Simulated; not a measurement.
YbP, 2 atoms in the cell. The structure is cubic, space group Fm-3m (No. 225). The conventional cell has a = 5.551 Å, b = 5.551 Å, c = 5.551 Å, α = 90.00°, β = 90.00°, γ = 90.00°. Yb (site symmetry m-3m) has 6 P at 2.78 Å as nearest neighbours. P (site symmetry m-3m) is surrounded by 6 Yb at 2.78 Å. 

- Program: an electronic-structure code
- Task: relaxation of cell and atoms
- Functional: B3LYP
- Potentials or basis: built-in PAW
- Cutoff: 420 eV (not typed: the program's choice for these potentials)
- k mesh: 4 × 4 × 4
- Occupations: fermi-dirac, width 0.05 eV
- Spin: collinear spin, ferromagnetic start
- Starting moments: [1.0, 0.0] μB

Potentials or basis: built-in PAW.

Command:

```console
$ dft run input.yaml --threads 2 --pin off --max-ram 5632MiB --backend cpu --events-out ev --progress --plain --runs-dir out
```

Hardware: 2 threads of Arm Neoverse V1, with other jobs on the host.

Task: Estimate the wall time of this run.

Result: Run time: 2.4 min on 2 threads of Arm Neoverse V1, on a shared host, peak memory 0.73 GiB. Counts: scf iterations 258, plane waves 941, k points 8, bands 19, ion steps 7.
